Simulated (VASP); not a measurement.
Crystal: BiBrO.

```xyz
6
Lattice="3.9160 0.0000 0.0000 0.0000 3.9160 0.0000 0.0000 0.0000 8.0770" Properties=species:S:1:pos:R:3 pbc="T T T"
Bi    1.9580    0.0000    6.8331
Bi    0.0000    1.9580    1.2439
Br    1.9580    0.0000    2.8027
Br    0.0000    1.9580    5.2743
O     1.9580    1.9580    0.0000
O     0.0000    0.0000    0.0000
```

```yaml
Program: VASP 6.6.1
Task: relaxation of cell and atoms
Functional: LDA
Potentials_or_basis: VASP PAW LDA potentials, release 64 (Bi_d, Br, O)
Cutoff: 600 eV
k_mesh: 6 × 6 × 4
Occupations: gaussian, width 0.02 eV
Spin: no spin polarisation
```

At the start: pressure -2.4 GPa; volume 20.64 Å³/atom.

Task: How do energy, volume and symmetry change on relaxing?

Result: Over 26 steps the energy falls by 5.6 meV/atom and the volume is 19.78 Å³/atom (-4.2 %); space group P4/nmm (No. 129, to 0.05 Å).

Step by step:
| step | energy change (eV) | largest force (eV/Å) | pressure (GPa) | volume (Å³) |
| --- | --- | --- | --- | --- |
| 1 | 0.0000 | 0.1844 | -2.36 | 123.86 |
| 2 | -0.0105 | 0.5103 | 2.03 | 118.49 |
| 3 | -0.0246 | 0.2919 | 0.04 | 120.76 |
| 4 | -0.0297 | 0.0749 | -0.03 | 120.36 |
| 5 | -0.0300 | 0.0127 | -0.08 | 120.21 |
| 6 | -0.0307 | 0.0266 | 0.04 | 120.00 |
| 7 | -0.0314 | 0.0541 | 0.21 | 119.55 |
| 8 | -0.0318 | 0.0500 | 0.02 | 119.67 |
| 9 | -0.0319 | 0.0468 | -0.13 | 119.76 |
| 10 | -0.0322 | 0.0431 | -0.14 | 119.67 |
| 11 | -0.0326 | 0.0310 | -0.12 | 119.38 |
| 12 | -0.0322 | 0.0982 | -0.07 | 118.79 |
| 13 | -0.0327 | 0.0508 | -0.09 | 119.21 |
| 14 | -0.0331 | 0.0379 | -0.04 | 118.94 |
| 15 | -0.0332 | 0.0152 | 0.25 | 118.13 |
| 16 | -0.0334 | 0.0199 | 0.19 | 118.45 |
| 17 | -0.0334 | 0.0261 | 0.14 | 118.62 |
| 18 | -0.0334 | 0.0326 | -0.11 | 118.75 |
| 19 | -0.0335 | 0.0124 | -0.05 | 118.69 |
| 20 | -0.0335 | 0.0109 | -0.01 | 118.64 |
| 21 | -0.0335 | 0.0134 | -0.01 | 118.61 |
| 22 | -0.0335 | 0.0170 | 0.02 | 118.54 |
| 23 | -0.0335 | 0.0133 | 0.01 | 118.60 |
| 24 | -0.0335 | 0.0123 | 0.03 | 118.60 |
| 25 | -0.0335 | 0.0123 | 0.02 | 118.61 |
| 26 | -0.0335 | 0.0042 | 0.00 | 118.65 |

Final structure:
```
CELL_PARAMETERS angstrom
3.88825 0.00000 0.00000
0.00000 3.88825 0.00000
0.00000 0.00000 7.84808
ATOMIC_POSITIONS crystal
Bi 0.50000 0.00000 0.84134
Bi 0.00000 0.50000 0.15866
Br 0.50000 0.00000 0.34949
Br 0.00000 0.50000 0.65051
O 0.50000 0.50000 0.00000
O 0.00000 0.00000 0.00000
```

The LDA cell relaxation behind this (6 atoms in its input) took 11 min (wall time) on 2 MPI ranks of Intel Xeon 6975P-C (Granite Rapids). Launch command: `mpirun -np 2 vasp_std > vasp.out`. The host was shared with other jobs, which can slow a run.
